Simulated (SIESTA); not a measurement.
Runs of SIESTA 5.4.2 on TiS2. Symmetry: P-3m1, No. 164, trigonal system. The conventional cell has a = 3.412 Å, b = 3.412 Å, c = 5.695 Å, α = 90.00°, β = 90.00°, γ = 120.00°. Ti (site symmetry -3m) is surrounded by 6 S at 2.43 Å. S (site symmetry 3m) has 3 Ti at 2.43 Å as nearest neighbours. 

```tsv
level	potentials or basis	gap on the mesh (eV)	pressure (GPa)	largest force (eV/Å)
vdW-DF-cx	PseudoDojo 0.4 standard (PBE files), DZP (energy shift 0.003 Ry; two zetas on semicore shells)	none	-1.7	0.09
AM05	PseudoDojo 0.4 standard (PBEsol files), DZP (energy shift 0.003 Ry; two zetas on semicore shells)	none	(c)	0.12
PBEsol	PseudoDojo 0.4 standard (PBEsol files), DZP (energy shift 0.003 Ry; two zetas on semicore shells)	none	-2.8	0.04
LDA	PseudoDojo 0.4 standard (LDA files), DZP (energy shift 0.003 Ry; two zetas on semicore shells)	none	(a)	0.20
BLYP	PseudoDojo 0.4 standard (PBE files), DZP (energy shift 0.003 Ry; two zetas on semicore shells)	none	(b)	0.25
```

Alike in all rows: task band structure; no spin polarisation; cell as given; k mesh 9 × 9 × 5; smearing fermi-dirac 0.05 eV; grid cutoff 800 Ry; energy shift 0.003 Ry.

Question: Estimate the missing entries.

Answer: (a) -5.5; (b) 6.0; (c) -2.5.

Caveats: the basis of atomic orbitals isn't converged, which shifts pressures, moduli and gaps; the potentials were made for another functional, which shifts forces and pressure (some runs).

A gap of «none» marks a metal or a gap under the smearing width.

Runs at the PBE level aren't shown here.

Wall times with 3 atoms in the input: AM05 band structure, 2.2 min; LDA band structure, 2.2 min; PBEsol band structure, 2.2 min; BLYP band structure, 2.2 min; vdW-DF-cx band structure, 4.2 min. They ran on one thread of Intel Xeon at 2.5 GHz (Skylake/Cascade Lake). Launch command of the longest: `siesta < TiS2.fdf > TiS2.out 2>&1`. This isn't a like-for-like benchmark. The hosts were shared, so the times are rough.
